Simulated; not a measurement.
A relaxation computed with an electronic-structure code, from input to last step.

```yaml
crystal:
  lattice:
    - [3.0112878667, 0.0, 0.0]
    - [0.0, 3.0112878667, 0.0]
    - [0.0, 0.0, 3.0112878667]
  atoms:
    - { symbol: Ti, position: [0.5, 0.5, 0.5] }
    - { symbol: Ni, position: [0.0, 0.0, 0.0] }
basis:
  ecutwfc: 420
kpoints:
  mp_grid: { grid: [14, 14, 14] }
hamiltonian:
  xc: pbe
  dispersion: d3bj
scf:
  occupations: { method: gaussian, width: 0.1 }
output:
  forces: true
  stress: true
  eigenvalues: true
relax:
  adjacent_minimum: "off"
  f_tol: 0.005
  max_steps: 50
  cell: { stress_tol: 0.05 }
```

```bash
dft run input.yaml --threads 1 --pin off --max-ram 2560MiB --backend cpu --events-out ev --progress --plain --runs-dir out
```

Level of theory: DFT PBE+D3(BJ), scalar-relativistic, plane waves, PAW.

Of 4 frames 4 are shown, positions in Å and forces in eV/Å; the SCF threshold varies from step to step. Steps run on the plane waves of an earlier cell, with a Pulay correction in the pressure. The basis is chosen afresh for the last frame, the zero of the energies, and at times for earlier ones too; energy and pressure step there, also at an unchanged geometry.

```xyz
2
Lattice="3.0113 0.0000 0.0000 0.0000 3.0113 0.0000 0.0000 0.0000 3.0113" Properties=species:S:1:pos:R:3:forces:R:3 pbc="T T T" step=1 free_energy_over_end_meV_per_atom=11.70 pressure_GPa=-6.54
Ti    1.5056    1.5056    1.5056    0.0000    0.0000    0.0000
Ni    0.0000    0.0000    0.0000    0.0000    0.0000    0.0000
2
Lattice="2.9690 0.0000 0.0000 0.0000 2.9690 0.0000 0.0000 0.0000 2.9690" Properties=species:S:1:pos:R:3:forces:R:3 pbc="T T T" step=2 free_energy_over_end_meV_per_atom=-0.13 pressure_GPa=0.18
Ti    1.4845    1.4845    1.4845    0.0000    0.0000    0.0000
Ni    0.0000    0.0000    0.0000    0.0000    0.0000    0.0000
2
Lattice="2.9701 0.0000 0.0000 0.0000 2.9701 0.0000 0.0000 0.0000 2.9701" Properties=species:S:1:pos:R:3:forces:R:3 pbc="T T T" step=3 free_energy_over_end_meV_per_atom=-0.14 pressure_GPa=-0.01
Ti    1.4851    1.4851    1.4851    0.0000    0.0000    0.0000
Ni    0.0000    0.0000    0.0000    0.0000    0.0000    0.0000
2
Lattice="2.9701 0.0000 0.0000 0.0000 2.9701 0.0000 0.0000 0.0000 2.9701" Properties=species:S:1:pos:R:3:forces:R:3 pbc="T T T" step=4 free_energy_over_end_meV_per_atom=0.00 pressure_GPa=0.01
Ti    1.4851    1.4851    1.4851    0.0000    0.0000    0.0000
Ni    0.0000    0.0000    0.0000    0.0000    0.0000    0.0000
```

The run took 12 s on 1 thread of Arm Neoverse V2, on a shared host, peak memory 0.36 GiB.

Spin polarisation was left out, and a magnetic state may lie lower.